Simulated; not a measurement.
**Exchange in CrAgS₂ by functional**

```yaml
crystal:
  lattice:
    - [3.49740, 2.01922, 13.65400]
    - [-1.74870, 1.00961, 6.82700]
    - [0.00000, -2.01922, 6.82700]
  atoms:
    - { symbol: Cr, position: [0.00000, 0.00000, 0.00000] }
    - { symbol: Ag, position: [0.07800, 0.15600, 0.15600] }
    - { symbol: S, position: [0.13565, 0.27130, 0.27130] }
    - { symbol: S, position: [0.36705, 0.73410, 0.73410] }
    - { symbol: Cr, position: [0.50000, 0.00000, 0.00000] }
    - { symbol: Ag, position: [0.57800, 0.15600, 0.15600] }
    - { symbol: S, position: [0.63565, 0.27130, 0.27130] }
    - { symbol: S, position: [0.86705, 0.73410, 0.73410] }
```

The same starts (parallel, antiparallel patterns that fit this cell, and no moments) were run with plane-wave PAW DFT (atoms fixed, collinear spin, no spin-orbit coupling; 4×7×7 Γ-centred mesh, fermi-dirac occupations of width 0.050 eV) at these levels: PBE, 420 eV; PBE with U_eff = 3.5 eV on Cr d (all-electron-ortho-atomic projectors), 420 eV.

Which order does each level favour, and how strongly?

The runs give, at zero smearing:

```tsv
level	lowest state	mean moment on Cr (μB)	parallel less best compensated antiparallel (meV per Cr)	gain over no moments (meV per Cr)
PBE	antiparallel, compensated	2.56	+4	1174
PBE + U	parallel moments	2.92	-34	2771
```

Site moments are taken in small spheres that don't touch (radius about 0.4 of the atom's shortest bond), so those of the magnetic atoms read low. Only PBE + U resolves the two orders, and it favours parallel moments: the difference runs from -34 to +4 meV per Cr. The moment grows from 2.56 μB under PBE to 2.92 μB under PBE + U.

The cell is that of a Crystallography Open Database entry, unchanged but doubled along one cell vector so that moments can oppose. Note on the entry: the entry's cell lengths or inner coordinates differ somewhat from later room-temperature determinations.

Caveats: only orders that fit this cell were tried, so the true order may need a larger cell or canted moments; atoms and cell are held at the entry's values; differences under about 5 meV per magnetic atom weren't tested against a denser mesh or another U, and are taken as unresolved; the U is a value in common use, not computed for this crystal; the state without moments isn't the paramagnet, so the last column is no ordering energy, and a U inflates it; a U can tip links near a right angle towards parallel moments; the nearest magnetic atoms form triangles, which frustrates antiparallel coupling, so the true order may be non-collinear or need another cell.
